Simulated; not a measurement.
## Structures of MoPt$_{3}$: which is lowest?

Plane-wave DFT with scalar-relativistic PAW potentials, cutoff 500 eV, Γ-centred meshes chosen by cell and gap, Gaussian smearing with energies taken to zero width. Every cell was relaxed (cell and atoms) in a run of its own, within the symmetry of its start. Functional: r2SCAN.

Relaxed structures (starts from databases or built by putting these elements on another compound's sites):
A. Pm-3m, 4 atoms in the computed cell, a = 3.937 Å; sites (symmetry × multiplicity) Mo m-3m × 1, Pt 4/mm.m × 3; start: built
B. Pmm2, 4 atoms in the computed cell, a = 2.769 Å, b = 4.529 Å, c = 4.861 Å; sites (symmetry × multiplicity) Mo mm2 × 1, Pt mm2 × 1 + mm2 × 1 + mm2 × 1; start: database

Problem. Rank them by energy. Could pressure change the order?

Solution.
| structure | group | E − E(lowest) (meV/atom) | V (Å³/atom) | gap on mesh (eV) |
| --- | --- | --- | --- | --- |
| B | Pmm2 | 0.0 | 15.24 | 0.00 |
| A | Pm-3m | 72 | 15.25 | 0.00 |

B is lowest, 72 meV/atom under A. The two lowest differ in volume by under 3 %, too little for a first-order estimate of what pressure does to that pair (other pairs aren't weighed here); with rigid cells even 3 % in favour of the higher one would need about 25 GPa. Other structures may lie lower than all of these, and vibrations aren't counted.

Spin-orbit coupling is left out, which matters for the bands of heavy elements.

Of two timed runs behind this (r2SCAN cell relaxation; inputs of 4 atoms), the shorter took 2.4 min of wall time and the longer 17 min, on one thread of Arm Neoverse V2 (where recorded). Some hosts were shared with other jobs. The program was a development build.
